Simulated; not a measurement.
## HPbBrO: do the settings matter for the field gradients?

Cell: a computed structure from the Materials Project (it need not be an observed phase), taken as it stands.

Space group Pnma (No. 62); a = 7.5047, b = 4.1485, c = 10.1790 Å.

| site | Wyckoff | site symmetry | x | y | z |
| --- | --- | --- | --- | --- | --- |
| H | 4c | .m. | 0.2981 | 0.2500 | 0.6142 |
| Pb | 4c | .m. | 0.1956 | 0.2500 | 0.9158 |
| Br | 4c | .m. | 0.0544 | 0.7500 | 0.6798 |
| O | 4c | .m. | 0.3777 | 0.2500 | 0.5383 |

One atom of each set is listed.

Reference run. All values are calculated (DFT, PBE, plane waves and PAW (field gradients read without the response of the frozen cores, which leaves them typically 4 to 6 % off), scalar-relativistic, 420 eV cutoff, Γ-centred 3×5×2 k-points, Fermi–Dirac smearing 0.02 eV), not measured.

Q: The input is changed as follows: `kpoints.mp_grid.grid`: [3, 5, 2] → [2, 2, 1]; `scf.convergence.dr2_threshold`: not typed → 1e-05. What happens to V_zz (10²¹ V/m²) and η?

A: 

```json
{"site": "H", "V_zz reference": "4.13", "η reference": "0.01", "V_zz changed": "4.13", "η changed": "0.01"}
{"site": "Pb", "V_zz reference": "11.98", "η reference": "0.69", "V_zz changed": "12.44", "η changed": "0.54"}
{"site": "Br", "V_zz reference": "3.95", "η reference": "0.32", "V_zz changed": "6.53", "η changed": "0.88"}
{"site": "O", "V_zz reference": "10.31", "η reference": "0.04", "V_zz changed": "10.23", "η changed": "0.04"}
```

The largest change of V_zz is on Br, from 3.95 to 6.53. In per cent, |V_zz| changes by 0 on H, +4 on Pb, +65 on Br, -1 on O (all sites that start above 0.5). Where |V_zz| stays above 0.1 and the axes keep their order, η moves most on Pb, from 0.69 to 0.54. On Br V_xx and V_yy change places (or their axes turn by over 50°), so the two values of η hide a larger change. SCF iterations: 6 and 6. New warnings: force scf threshold loose, stress scf threshold loose. In the changed run the k-mesh is coarser than the standard one and the SCF threshold is loose, so its values aren't converged ones.

On the reference run: Spin–orbit coupling is left out, which by the program's warning shifts gradients at and beside heavy atoms such as Pb by some per cent, and by up to a factor of two.

Of two timed runs behind this (inputs of 16 atoms), the shorter needed 7.9 s of wall time and the longer 26 s, on one thread of Intel Xeon Platinum 8259CL (Skylake/Cascade Lake). Launch command: `dft run input.yaml --threads 1 --pin off --max-ram 3072MiB --backend cpu --events-out ev --progress --plain --runs-dir out`. The hosts were shared, so the times are rough. The program was a development build.
